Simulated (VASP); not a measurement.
# Find the fault: InP, optical response with local fields

InP, F-43m (no. 216), 2 atoms in the cell. PBE, dielectric function with local fields from the Dyson equation; PAW potentials In_d_GW, P_GW (PBE set).

VASP stops with «VASP internal routines have requested a change of the k-point set. Unfortunately, this is only possible if NPAR=number of nodes. Please remove the tag NPAR from the INCAR file and restart the calculation».

The input:

INCAR.step1:
```
  PREC = Accurate
  ENCUT = 280
  ISMEAR = 0
  SIGMA = 0.02
  EDIFF = 1E-8
  LASPH = True
  KPAR = 4
  LWAVE = True
  LCHARG = False
```

INCAR.step2, as INCAR.step1 but for:
```
- EDIFF = 1E-8
+ EDIFF = 1E-7
+ ALGO = Exact
+ NELM = 1
+ LOPTICS = True
+ ISTART = 1
+ NBANDS = 41
+ NEDOS = 2000
```

INCAR.step3:
```
  PREC = Accurate
  ENCUT = 280
  ISMEAR = 0
  SIGMA = 0.02
  LASPH = True
  LWAVE = False
  LCHARG = False
  ALGO = CHI
  ISTART = 1
  NBANDS = 41
  ENCUTGW = 100
  NOMEGA = 80
  LRPA = True
  CSHIFT = 0.3
  NCORE = 2
```

KPOINTS:
```
Automatic mesh
0
Gamma
  6 6 6
  0 0 0
```

POSCAR:
```
InP
1.0
    0.0000000000      2.9305000000      2.9305000000
    2.9305000000      0.0000000000      2.9305000000
    2.9305000000      2.9305000000      0.0000000000
In P
1 1
Direct
    0.0000000000      0.0000000000      0.0000000000
    0.7500000000      0.7500000000      0.7500000000
```

Commands (each step's output is kept before the next begins):
```
cat potpaw_PBE.64/In_d_GW/POTCAR potpaw_PBE.64/P_GW/POTCAR > POTCAR
cp INCAR.step1 INCAR
mpirun -np 4 vasp_std > vasp.out
cp INCAR.step2 INCAR
mpirun -np 4 vasp_std > vasp.out
cp INCAR.step3 INCAR
mpirun -np 4 vasp_std > vasp.out
```

## Answer

Cause: plane waves spread over cores in a response step. The response routines change the set of k points, which VASP can't do with NCORE above 1.

Changes that mend it:
```
(step 3)
- NCORE = 2
```
